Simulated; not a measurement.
Write the native input for the program that does the following.

| Item | Value |
| --- | --- |
| Task | relaxation of cell and atoms |
| Functional | r2SCAN |
| Potentials or basis | built-in PAW |
| Cutoff | 500 eV (not typed: the program's choice for these potentials) |
| k mesh | 7 × 7 × 6 |
| Occupations | fermi-dirac, width 0.05 eV |
| Spin | no spin polarisation |

The system is Ga2O3.

```
Ga O
1.0
     2.31792    1.25813    4.47427
    -2.55099    1.42870    4.54915
     0.03118   -3.00436    4.61371
Ga O
4 6
Direct
  0.35532 0.35765 0.35486
  0.14258 0.14427 0.14809
  0.64685 0.64193 0.64522
  0.85929 0.85231 0.85450
  0.55159 0.94818 0.25058
  0.24989 0.55250 0.94857
  0.94469 0.25449 0.54970
  0.44761 0.05485 0.74695
  0.74922 0.44350 0.05594
  0.05295 0.75033 0.44558
```

The input as run:

input.yaml

```yaml
crystal:
  lattice:
    - [2.31792125, 1.25812645, 4.47426622]
    - [-2.55099343, 1.42869694, 4.54915012]
    - [0.0311823, -3.00436059, 4.61370793]
  atoms:
    - { symbol: Ga, position: [0.35532441, 0.35765176, 0.35486328] }
    - { symbol: Ga, position: [0.14258232, 0.14427422, 0.14809317] }
    - { symbol: Ga, position: [0.64684635, 0.64193288, 0.64522376] }
    - { symbol: Ga, position: [0.85928943, 0.85230765, 0.85449679] }
    - { symbol: O, position: [0.55159001, 0.94817659, 0.25058366] }
    - { symbol: O, position: [0.2498911, 0.55249629, 0.94857095] }
    - { symbol: O, position: [0.94469321, 0.25448621, 0.54970061] }
    - { symbol: O, position: [0.44761172, 0.05485042, 0.74694518] }
    - { symbol: O, position: [0.74921867, 0.44349733, 0.05594139] }
    - { symbol: O, position: [0.05295279, 0.75032667, 0.44558121] }
hamiltonian:
  xc: r2scan
  pseudopotentials: { kind: paw }
kpoints:
  mp_grid: { grid: [7, 7, 6] }
scf:
  occupations: { method: fermi_dirac, width: 0.05 }
output:
  forces: true
  stress: true
  eigenvalues: true
  write_density: true
  write_potential: true
  elf: true
  volumetric_format: npy
relax:
  f_tol: 0.01
  max_steps: 40
  cell: { stress_tol: 0.05 }
```

Potentials or basis: built-in PAW.

The run is started by

```console
$ dft run input.yaml --threads 4 --pin off --max-ram 11264MiB --backend cpu --events-out ev --progress --plain --runs-dir out
```

It gave:

The relaxed volume is 9.64 Å³/atom, the relaxed cell is a = 5.325 Å, b = 5.325 Å, c = 5.326 Å, α = 55.81°, β = 55.81°, γ = 55.81° and the space group after relaxing (to 0.05 Å) is R-3c (No. 167). The energy gained by relaxing is 43.5 meV/atom, the ionic steps are 5 and the pressure after relaxing is 0.0 GPa. The band gap on the k mesh is 3.55 eV, indirect (least direct gap 3.81 eV).

Caveat: odd divisions of the mesh miss points on the zone boundary, where band edges often lie, so the gap on the mesh can be too wide; the plane-wave basis is chosen anew once the cell has moved, so the energies of steps on either side of that aren't comparable; the PAW data sets come from PBE, with cores solved anew for the run's functional, which leaves a small shift of forces and pressure.

It took 3.5 min on 4 threads of Arm Neoverse V2, on a shared host, peak memory 1.2 GiB.
